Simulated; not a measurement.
A plane-wave DFT run (scalar-relativistic PAW potentials unless the input names others): input and command.

```yaml
crystal:
  lattice:
    - [3.1830984305, 0.0, 0.0]
    - [-1.5915492152, 2.7566441035, 0.0]
    - [0.0, 0.0, 4.90662718]
  atoms:
    - { symbol: Al, position: [0.3333333333, 0.6666666667, -0.001676777] }
    - { symbol: Al, position: [0.6666666667, 0.3333333333, 0.498323223] }
    - { symbol: "N", position: [0.3333333333, 0.6666666667, 0.386676777] }
    - { symbol: "N", position: [0.6666666667, 0.3333333333, 0.886676777] }
basis:
  ecutwfc: 500
kpoints:
  mp_grid: { grid: [9, 9, 6] }
hamiltonian:
  xc: r2scan
scf:
  occupations: { method: gaussian, width: 0.02 }
  mixing: { algorithm: anderson, beta: 0.005, ndim: 1 }
  max_iter: 100
output:
  forces: true
  eigenvalues: true
  stress: true
```

```bash
dft run input.yaml --threads 2 --pin off --max-ram 6144MiB --backend cpu --events-out ev --progress --plain --runs-dir out
```

Abridged log:
```
Pseudopotentials: kind: paw
Pseudopotential: Al, paw, valence charge 3, recommended cutoff 500 eV (meta_gga)
Pseudopotential: N, paw, valence charge 5, recommended cutoff 500 eV (meta_gga)
Functional definition: r2SCAN
Crystal: 4 atoms, lattice volume = 43.054 Å³
Basis set: ecut = 500 eV, 1091 PW (Γ), exchange–correlation on 96×96×144 points (64 copies of the dense FFT grid, shifted against one another)
Bands: 12, of which v1, the nominal top of the filled ones, is band 8 counted from 1 (7 counted from 0)
Symmetry: 12 space group operations
Space group: P63mc (ITA 186), of the structure as read, at distance tolerance 3.5e-5 Å
k-points: 48 of 486 (time reversal used)
Initial density: superposition of atomic densities (neutral atoms: chi_scale 0, normalization atom), corrected by the library's trained network
Initial wavefunctions: pseudopotential atomic-orbital guess
Functional: x = r2scan, c = r2scan; τ floored in thin density (d = 2e-4 eV/Å³)
SCF iter   1: F=—  HF=-1856.763000 eV  |F-HF|=—  |Δ(HF+E_count)|=         —  Δρ=6.61e-3  dr2=1.89e-2  dr2_τ=2.86e-1  ethr=1.77e-3  ⟨swp⟩=6.3  Hψ=3921  notcnv=0
SCF iter   2: F=—  HF=-1856.906582 eV  |F-HF|=—  |Δ(HF+E_count)|=   1.44e-1  Δρ=8.36e-3  dr2=3.13e-2  dr2_τ=5.48e-4  ethr=1.18e-4  ⟨swp⟩=3.0  Hψ=1664  notcnv=0
SCF iter   3: F=—  HF=-1856.906751 eV  |F-HF|=—  |Δ(HF+E_count)|=   1.69e-4  Δρ=8.34e-3  dr2=3.10e-2  dr2_τ=4.98e-4  ethr=1.18e-4  ⟨swp⟩=1.0  Hψ=576  notcnv=0
SCF iter   4: F=—  HF=-1856.906638 eV  |F-HF|=—  |Δ(HF+E_count)|=   1.12e-4  Δρ=8.29e-3  dr2=3.06e-2  dr2_τ=4.93e-4  ethr=1.18e-4  ⟨swp⟩=1.0  Hψ=576  notcnv=0
SCF iter   5: F=—  HF=-1856.906521 eV  |F-HF|=—  |Δ(HF+E_count)|=   1.17e-4  Δρ=8.24e-3  dr2=3.02e-2  dr2_τ=4.88e-4  ethr=1.18e-4  ⟨swp⟩=1.0  Hψ=576  notcnv=0
SCF iter   6: F=—  HF=-1856.906405 eV  |F-HF|=—  |Δ(HF+E_count)|=   1.16e-4  Δρ=8.20e-3  dr2=2.98e-2  dr2_τ=4.83e-4  ethr=1.18e-4  ⟨swp⟩=1.0  Hψ=576  notcnv=0
SCF iter   7: F=—  HF=-1856.906291 eV  |F-HF|=—  |Δ(HF+E_count)|=   1.14e-4  Δρ=8.15e-3  dr2=2.94e-2  dr2_τ=4.78e-4  ethr=1.18e-4  ⟨swp⟩=1.0  Hψ=576  notcnv=0
SCF iter   8: F=—  HF=-1856.906179 eV  |F-HF|=—  |Δ(HF+E_count)|=   1.12e-4  Δρ=8.10e-3  dr2=2.91e-2  dr2_τ=4.73e-4  ethr=1.18e-4  ⟨swp⟩=1.0  Hψ=576  notcnv=0
   ...
SCF iter  28: F=-1856.891900 eV  HF=-1856.904247 eV  |F-HF|=1.23e-2  |Δ(HF+E_count)|=   8.37e-5  Δρ=7.24e-3  dr2=2.24e-2  dr2_τ=3.86e-4  ethr=1.18e-4  ⟨swp⟩=1.0  Hψ=768  notcnv=0
SCF iter  29: F=-1856.892001 eV  HF=-1856.904165 eV  |F-HF|=1.22e-2  |Δ(HF+E_count)|=   8.15e-5  Δρ=7.20e-3  dr2=2.21e-2  dr2_τ=3.82e-4  ethr=1.18e-4  ⟨swp⟩=1.0  Hψ=768  notcnv=0
SCF iter  30: F=-1856.892100 eV  HF=-1856.904084 eV  |F-HF|=1.20e-2  |Δ(HF+E_count)|=   8.11e-5  Δρ=7.16e-3  dr2=2.18e-2  dr2_τ=3.79e-4  ethr=1.18e-4  ⟨swp⟩=1.0  Hψ=768  notcnv=0
SCF iter  31: F=-1856.892200 eV  HF=-1856.904007 eV  |F-HF|=1.18e-2  |Δ(HF+E_count)|=   7.74e-5  Δρ=7.12e-3  dr2=2.15e-2  dr2_τ=3.75e-4  ethr=6.25e-6  ⟨swp⟩=1.0  Hψ=1344  notcnv=0
Mixer restart at iter 31: flushing history
iteration 31: the SCF's residuals had fallen too slowly under its mixing. It goes on by minimising its free energy, and can end on another state than longer mixing would; under `scf.algorithm: density_mixing` no SCF does so, but by `scf.convergence.dm_fallback`
SCF iter  32: F=—  HF=-1856.900073 eV  |F-HF|=—  |Δ(HF+E_count)|=   3.93e-3  Δρ=4.06e-3  dr2=6.21e-3  dr2_τ=6.69e-4  ethr=6.25e-6  ⟨swp⟩=2.8  Hψ=5569  notcnv=0
SCF iter  33: F=—  HF=-1856.898153 eV  |F-HF|=—  |Δ(HF+E_count)|=   1.92e-3  Δρ=2.04e-4  dr2=6.13e-6  dr2_τ=1.46e-6  ethr=6.25e-6  ⟨swp⟩=2.4  Hψ=2731  notcnv=0
SCF iter  34: F=-1856.898152 eV  HF=-1856.898152 eV  |F-HF|=5.93e-9  |Δ(HF+E_count)|=   1.01e-6  Δρ=7.35e-6  dr2=1.25e-8  dr2_τ=1.18e-9  ethr=6.25e-10  ⟨swp⟩=3.0  Hψ=2161  notcnv=0
SCF iter  35: F=-1856.898152 eV  HF=-1856.898152 eV  |F-HF|=5.93e-9  |Δ(HF+E_count)|=  5.00e-12  Δρ=7.35e-6  dr2=1.25e-8  dr2_τ=1.18e-9  ethr=7.83e-11  ⟨swp⟩=1.3  Hψ=2145  notcnv=0
SCF 1 converged in 35 iterations: F = -1856.898152 eV  dr2 = 1.25e-8
SCF converged after 35 iterations
Free energy (F): -1856.898152 eV
Harris-Foulkes:  -1856.898152 eV  (|F-HF|=5.93e-9)
Internal energy: -1856.898152 eV  (E = F + TS)
E sigma→0 (E₀):  -1856.898152 eV
Fermi energy:    8.979601 eV
--- Forces (eV/Å), atoms counted from 1 ---
  atom   1  Al     0.00000000     0.00000000     0.00001870
  atom   2  Al     0.00000000     0.00000000     0.00001870
  atom   3  N      0.00000000     0.00000000    -0.00031155
  atom   4  N      0.00000000     0.00000000    -0.00031155
--- Stress (GPa, compression-positive) ---
      -10.840578       0.000000       0.000000
        0.000000     -10.840578       0.000000
        0.000000       0.000000       0.011806
  P = ⅓ Tr σ = -7.2231 GPa (-72.231 kbar)
```

One setting here is unusual or wrong in general: mixing far too weak (scf.mixing: not typed → {"algorithm": "anderson", "beta": 0.005, "ndim": 1}). For this cell it did little harm to the result: the run converged in 35 SCF iterations with an energy at zero smearing within 0.01 meV/atom of the reference's, pressure -7.22 GPa, largest force 0.000 eV/Å, gap on the mesh 4.36 eV. A reference run on usual settings, whose relaxation ended at this geometry, converged, and the end of its own relaxation has pressure -7.22 GPa, largest force 0.000 eV/Å, gap on the mesh 4.36 eV (its cell was held, or driven to that pressure on purpose).